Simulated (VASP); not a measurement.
# TaAgO3 in VASP: one cell, several levels of theory, part 2 of 2

VASP 6.6.1, plane waves, PAW. Earlier steps stand in the parts before.

## 3. Single point with r2SCAN

Input file INCAR:

```
ENCUT = 520.000000
SIGMA = 0.010000
EDIFF = 1.00e-07
ALGO = Normal
METAGGA = R2SCAN
PREC = Accurate
IBRION = -1
ISIF = 2
ISMEAR = 0
NBANDS = 28
NELM = 120
NSW = 0
LASPH = .TRUE.
LCHARG = .TRUE.
LELF = .TRUE.
LWAVE = .FALSE.
LREAL = .FALSE.
```

Input file KPOINTS:

```
KPOINTS created by Atomic Simulation Environment
0
Gamma
6 6 6
0 0 0
```

Input file KPOINTS_OPT:

```
special points
5
Reciprocal
0.0000000000 0.0000000000 0.0000000000 1
0.0000000000 0.5000000000 0.0000000000 1
0.5000000000 0.5000000000 0.0000000000 1
0.5000000000 0.5000000000 0.5000000000 1
0.0000000000 0.5000000000 0.5000000000 1
```

Input file POSCAR:

```
Ta Ag O
 1.0000000000000000
     3.9576878906152135   -0.0000000000000000    0.0000000000000000
     0.0000000000000000    3.9576878906152135    0.0000000000000000
     0.0000000000000000    0.0000000000000000    3.9576878906152135
 Ta  Ag  O
   1   1   3
Cartesian
 -0.0000000000000000 -0.0000000000000000 -0.0000000000000000
  1.9788439453076068  1.9788439453076068  1.9788439453076068
  0.0000000000000000  0.0000000000000000  1.9788439453076068
 -0.0000000000000000  1.9788439453076068 -0.0000000000000000
  1.9788439453076068 -0.0000000000000000  0.0000000000000000
```

The run is started by

```
$ mpirun -np 1 vasp_std
```

Printed to the terminal (iteration lines stand in OSZICAR):

```text
POSCAR found type information on POSCAR TaAgO
 POSCAR found :  3 types and       5 ions
 -----------------------------------------------------------------------------
|                                                                             |
|                                                                             |
|     You enforced a specific xc type in the INCAR file but a different       |
|     I HOPE YOU KNOW WHAT YOU ARE DOING!                                     |
|                                                                             |
 -----------------------------------------------------------------------------

 LDA part: xc-table for (None), standard interpolation
 POSCAR, INCAR and KPOINTS ok, starting setup
 FFT: planning ... GRIDC
 FFT: planning ... GRID_SOFT
 FFT: planning ... GRID
 WAVECAR not read
 entering main loop
 Start KPOINTS_OPT (optional k-point list driver)
k-point batch [1-5\5]
```

OSZICAR:

```text
N       E                     dE             d eps       ncg     rms          rms(c)
DAV:   1     0.260354656742E+03    0.26035E+03   -0.22270E+04  1120   0.147E+03
DAV:   2    -0.987714179927E+02   -0.35913E+03   -0.34723E+03  1280   0.394E+02
DAV:   3    -0.118997147512E+03   -0.20226E+02   -0.20063E+02  1360   0.954E+01
DAV:   4    -0.119187928267E+03   -0.19078E+00   -0.19062E+00  1272   0.984E+00
DAV:   5    -0.119190017390E+03   -0.20891E-02   -0.20890E-02  1292   0.979E-01    0.360E+01
DAV:   6    -0.986872918044E+02    0.20503E+02   -0.27243E+01  1188   0.436E+01    0.136E+01
DAV:   7    -0.988976435286E+02   -0.21035E+00   -0.17270E+00  1268   0.114E+01    0.860E+00
DAV:   8    -0.989282888663E+02   -0.30645E-01   -0.27347E-01  1268   0.506E+00    0.155E+00
DAV:   9    -0.989184425638E+02    0.98463E-02   -0.66479E-02  1264   0.258E+00    0.321E-01
DAV:  10    -0.989196527518E+02   -0.12102E-02   -0.93870E-03  1272   0.754E-01    0.213E-01
DAV:  11    -0.989197699308E+02   -0.11718E-03   -0.76965E-04  1272   0.297E-01    0.794E-02
DAV:  12    -0.989197569458E+02    0.12985E-04   -0.89416E-05  1320   0.718E-02    0.475E-02
DAV:  13    -0.989197548570E+02    0.20888E-05   -0.15322E-05  1288   0.421E-02    0.552E-03
DAV:  14    -0.989197547529E+02    0.10418E-06   -0.31338E-06  1324   0.129E-02    0.169E-03
DAV:  15    -0.989197545823E+02    0.17057E-06   -0.27855E-07  1248   0.391E-03    0.727E-04
DAV:  16    -0.989197545605E+02    0.21767E-07   -0.22903E-08   752   0.124E-03
   1 F= -.98919755E+02 E0= -.98919755E+02  d E =-.129951E-17
       N       E                     dE             ncg
DAV:   1     0.193584007758E+04   -0.45763E+04      280
DAV:   2     0.188897856757E+03   -0.17469E+04      308
DAV:   3     0.933219783056E+02   -0.95576E+02      348
DAV:   4     0.923193569077E+02   -0.10026E+01      336
DAV:   5     0.923071617869E+02   -0.12195E-01      340
DAV:   6     0.923068677806E+02   -0.29401E-03      328
DAV:   7     0.923068621105E+02   -0.56701E-05      336
DAV:   8     0.923068619725E+02   -0.13798E-06      272
DAV:   9     0.923068619662E+02   -0.63237E-08      196
```

From OUTCAR:

```text
k-points           NKPTS =     20   k-points in BZ     NKDIM =     20   number of bands    NBANDS=     28

   NELECT =      40.0000    total number of electrons

   dimension x,y,z NGX =    30 NGY =   30 NGZ =   30
   dimension x,y,z NGXF=    60 NGYF=   60 NGZF=   60

  energy-cutoff  :      520.00
  volume of cell :       61.99
      direct lattice vectors                 reciprocal lattice vectors
     3.957687891  0.000000000  0.000000000     0.252672780  0.000000000  0.000000000
     0.000000000  3.957687891  0.000000000     0.000000000  0.252672780  0.000000000
     0.000000000  0.000000000  3.957687891     0.000000000  0.000000000  0.252672780

 k-points in reciprocal lattice and weights: KPOINTS created by Atomic Simulation Env
   0.00000000  0.00000000  0.00000000       0.005
   0.16666667  0.00000000  0.00000000       0.028
   0.33333333  0.00000000  0.00000000       0.028
   0.50000000  0.00000000  0.00000000       0.014
   0.16666667  0.16666667  0.00000000       0.056
   0.33333333  0.16666667  0.00000000       0.111
   0.50000000  0.16666667  0.00000000       0.056
   0.33333333  0.33333333  0.00000000       0.056
[... 12 more k-points ...]

 E-fermi :   3.3746

 k-point     1 :       0.0000    0.0000    0.0000
  band No.  band energies     occupation
      1     -32.2573      2.00000
      2     -32.2573      2.00000
      3     -32.2573      2.00000
      4     -15.8241      2.00000
      5     -15.0370      2.00000
      6     -15.0370      2.00000
      7       0.0759      2.00000
      8       0.0759      2.00000
      9       0.0759      2.00000
     10       1.6776      2.00000
     11       1.6776      2.00000
     12       1.7800      2.00000
     13       1.7800      2.00000
     14       1.7800      2.00000
     15       1.8155      2.00000
     16       1.8155      2.00000
     17       1.8155      2.00000
     18       2.1370      2.00000
     19       2.1370      2.00000
     20       2.1370      2.00000
     21       5.6528      0.00000
     22       5.9331      0.00000
     23       5.9331      0.00000
     24       5.9331      0.00000
     25      10.2795      0.00000
     26      10.2795      0.00000
     27      14.1158      0.00000
     28      16.4664      0.00000

 k-point     2 :       0.1667    0.0000    0.0000
  band No.  band energies     occupation
      1     -32.2854      2.00000
      2     -32.2563      2.00000
      3     -32.2563      2.00000
      4     -15.7095      2.00000
      5     -15.0299      2.00000
      6     -14.8650      2.00000
      7      -0.5141      2.00000
      8       0.0089      2.00000
      9       0.0089      2.00000
     10       1.0431      2.00000
     11       1.0746      2.00000
     12       1.0746      2.00000
     13       1.1924      2.00000
     14       1.7530      2.00000
     15       1.8056      2.00000
     16       1.9478      2.00000
     17       1.9478      2.00000
     18       2.4373      2.00000
     19       2.4562      2.00000
     20       2.4562      2.00000
     21       5.8972      0.00000
     22       6.2982      0.00000
     23       6.6324      0.00000
     24       6.6324      0.00000
     25      10.2866      0.00000
     26      11.3255      0.00000
     27      14.1135      0.00000
     28      14.3507      0.00000

 k-point     3 :       0.3333    0.0000    0.0000
  band No.  band energies     occupation
      1     -32.3409      2.00000
      2     -32.2544      2.00000
      3     -32.2544      2.00000
      4     -15.5669      2.00000
      5     -15.0167      2.00000
      6     -14.3769      2.00000
      7      -2.0004      2.00000
      8      -0.0858      2.00000
      9      -0.0858      2.00000
     10       0.2350      2.00000
     11       0.3994      2.00000
     12       0.3994      2.00000
     13       0.5285      2.00000
     14       1.7636      2.00000
     15       1.7636      2.00000
     16       1.8580      2.00000
     17       1.9059      2.00000
     18       2.9251      2.00000
     19       2.9703      2.00000
     20       2.9703      2.00000
     21       5.8238      0.00000
     22       7.6977      0.00000
     23       7.9022      0.00000
     24       7.9022      0.00000
     25      10.2995      0.00000
     26      11.6541      0.00000
     27      13.2273      0.00000
     28      14.1510      0.00000

 k-point     4 :       0.5000    0.0000    0.0000
  band No.  band energies     occupation
      1     -32.3683      2.00000
      2     -32.2535      2.00000
      3     -32.2534      2.00000
      4     -15.5225      2.00000
      5     -15.0099      2.00000
      6     -14.0672      2.00000
      7      -2.7957      2.00000
      8      -0.0504      2.00000
      9      -0.0446      2.00000
     10      -0.0446      2.00000
     11       0.0465      2.00000
     12       0.0465      2.00000
     13       0.3396      2.00000
     14       1.7086      2.00000
     15       1.7086      2.00000
     16       1.8850      2.00000
     17       1.9846      2.00000
     18       3.0998      2.00000
     19       3.1758      2.00000
     20       3.1758      2.00000
     21       5.7864      0.00000
     22       8.5232      0.00000
     23       8.5232      0.00000
     24       8.9547      0.00000
     25      10.2959      0.00000
     26      10.3055      0.00000
     27      13.5125      0.00000
     28      14.1796      0.00000

 k-point     5 :       0.1667    0.1667    0.0000
  band No.  band energies     occupation
      1     -32.2846      2.00000
      2     -32.2842      2.00000
      3     -32.2554      2.00000
      4     -15.5812      2.00000
      5     -14.9238      2.00000
      6     -14.8074      2.00000
      7      -0.7075      2.00000
      8      -0.4261      2.00000
      9      -0.0649      2.00000
     10       0.2372      2.00000
     11       0.7185      2.00000
     12       0.9667      2.00000
     13       1.3123      2.00000
     14       1.5653      2.00000
     15       1.8006      2.00000
     16       1.8289      2.00000
     17       2.0438      2.00000
     18       2.3444      2.00000
     19       2.4791      2.00000
     20       2.7350      2.00000
     21       6.5731      0.00000
     22       6.5755      0.00000
     23       6.6497      0.00000
     24       7.3977      0.00000
     25      10.7895      0.00000
     26      11.9617      0.00000
     27      14.1152      0.00000
     28      14.4183      0.00000

[... the tables of k-points 6 to 20 left out ...]

  Total        0.3688787      0.3688787      0.3688787      0.0000000      0.0000000     -0.0000000
  in kB        9.5338757      9.5338757      9.5338757      0.0000000      0.0000000     -0.0000000
  external PRESSURE =       9.5338757 kB  Pullay stress =       0.0000000 kB

 POSITION                                       TOTAL-FORCE (eV/Angst)
 -----------------------------------------------------------------------------------
      0.00000      0.00000      0.00000         0.000000      0.000000      0.000000
      1.97884      1.97884      1.97884         0.000000      0.000000      0.000000
      0.00000      0.00000      1.97884         0.000000      0.000000      0.000000
      0.00000      1.97884      0.00000         0.000000      0.000000      0.000000
      1.97884      0.00000      0.00000         0.000000      0.000000      0.000000
 -----------------------------------------------------------------------------------
    total drift:                                0.000000     -0.000000      0.000000

  FREE ENERGIE OF THE ION-ELECTRON SYSTEM (eV)
  ---------------------------------------------------
  free  energy   TOTEN  =       -98.9197545605 eV

  energy  without entropy=      -98.9197545605  energy(sigma->0) =      -98.91975456
```

Hardware: 1 MPI rank of Intel Xeon Platinum 8488C, shared host.

The levels at the points of KPOINTS_OPT are read from vasprun.xml.

Levels at the named points, in eV from the top of band v (v: the last filled band by count, c: the next):

```
point    v−1      v     c   c+1
    Γ  -1.18  -1.18  2.33  2.61
    X  -0.14  -0.14  2.47  5.20
    M  -0.51   0.00  5.27  5.27
    R  -0.38  -0.38  4.13  6.70
```

The r2SCAN gap is 2.33 eV and indirect (M to Γ), with 2.61 eV as the least direct one. Pressure: 0.95 GPa; the forces vanish within 0.01 eV/Å.

Density in a lattice plane of the grid's cell (edges 3.96 and 3.96 Å, at 0.000 of the third edge), which holds Ta and O.

Values in e/Å³, 12 rows by 12 columns:
```
3.82 3.13 1.59 0.62 1.26 3.47 5.36 3.47 1.26 0.62 1.59 3.13
2.16 1.59 0.69 0.32 0.52 1.07 1.52 1.07 0.52 0.32 0.69 1.59
0.85 0.62 0.32 0.17 0.18 0.25 0.30 0.25 0.18 0.17 0.32 0.62
1.85 1.26 0.52 0.18 0.10 0.09 0.09 0.09 0.10 0.18 0.52 1.26
5.52 3.47 1.07 0.25 0.09 0.05 0.04 0.05 0.09 0.25 1.07 3.47
8.12 5.36 1.52 0.30 0.09 0.04 0.04 0.04 0.09 0.30 1.52 5.36
5.52 3.47 1.07 0.25 0.09 0.05 0.04 0.05 0.09 0.25 1.07 3.47
1.85 1.26 0.52 0.18 0.10 0.09 0.09 0.09 0.10 0.18 0.52 1.26
0.85 0.62 0.32 0.17 0.18 0.25 0.30 0.25 0.18 0.17 0.32 0.62
2.16 1.59 0.69 0.32 0.52 1.07 1.52 1.07 0.52 0.32 0.69 1.59
3.82 3.13 1.59 0.62 1.26 3.47 5.36 3.47 1.26 0.62 1.59 3.13
4.38 3.82 2.16 0.85 1.85 5.52 8.12 5.52 1.85 0.85 2.16 3.82
```
Columns run along the first of these edges and rows up along the second, over one cell in 12 and 12 even steps from the bottom left corner. Atoms in the plane (fractional): Ta at (1.00, 1.00), O at (0.00, 0.50), O at (0.50, 0.00).

ELF in the same plane.

Values, 12 rows by 12 columns:
```
0.09 0.23 0.40 0.25 0.73 0.78 0.66 0.78 0.73 0.25 0.40 0.23
0.43 0.40 0.25 0.13 0.57 0.78 0.80 0.78 0.57 0.13 0.25 0.40
0.32 0.25 0.13 0.07 0.21 0.47 0.58 0.47 0.21 0.07 0.13 0.25
0.76 0.73 0.57 0.21 0.06 0.09 0.14 0.09 0.06 0.21 0.57 0.73
0.67 0.78 0.78 0.47 0.09 0.03 0.03 0.03 0.09 0.47 0.78 0.78
0.30 0.66 0.80 0.58 0.14 0.03 0.02 0.03 0.14 0.58 0.80 0.66
0.67 0.78 0.78 0.47 0.09 0.03 0.03 0.03 0.09 0.47 0.78 0.78
0.76 0.73 0.57 0.21 0.06 0.09 0.14 0.09 0.06 0.21 0.57 0.73
0.32 0.25 0.13 0.07 0.21 0.47 0.58 0.47 0.21 0.07 0.13 0.25
0.43 0.40 0.25 0.13 0.57 0.78 0.80 0.78 0.57 0.13 0.25 0.40
0.09 0.23 0.40 0.25 0.73 0.78 0.66 0.78 0.73 0.25 0.40 0.23
0.02 0.09 0.43 0.32 0.76 0.67 0.30 0.67 0.76 0.32 0.43 0.09
```
Columns run along the first of these edges and rows up along the second, over one cell in 12 and 12 even steps from the bottom left corner. Atoms in the plane (fractional): Ta at (1.00, 1.00), O at (0.00, 0.50), O at (0.50, 0.00).

Both are smooth fields of the valence electrons: close to the nuclei they are not physical.

The highest ELF values outside the cores: 0.83 in the shell around O, 0.6 Å from O.

## 4. Results

This closing draws on all 2 parts.

| level | gap (eV) | pressure (GPa) | unnamed code: gap (eV) | unnamed code: pressure (GPa) |
| --- | --- | --- | --- | --- |
| PBE | 1.75 | 6.27 | 1.77 | 5.77 |
| r2SCAN | 2.33 | 0.95 | 2.38 | 0.01 |

In words: The gap runs from 1.75 eV (PBE) to 2.33 eV (r2SCAN). Spin-orbit coupling is left out, though the cell holds Ta (Z = 73); in an element this heavy it can shift bands and gaps by tenths of an eV. At this one volume the pressure spans 1.0 GPa (r2SCAN) to 6.3 GPa (PBE): PBE wants the largest cell and r2SCAN the smallest. The two programs agree on the gap within 0.06 eV, far less than the spread between functionals. Each program uses its own PAW datasets and cutoff. VASP's cell holds 40 valence electrons and the unnamed code's 50.

Wall-clock times with 5 atoms in the input: PBE single point, 37 s; r2SCAN single point, 1.9 min. They ran on one MPI rank of Intel Xeon Platinum 8488C. The times give a sense of scale, and aren't a controlled comparison. The machines were shared with other jobs.
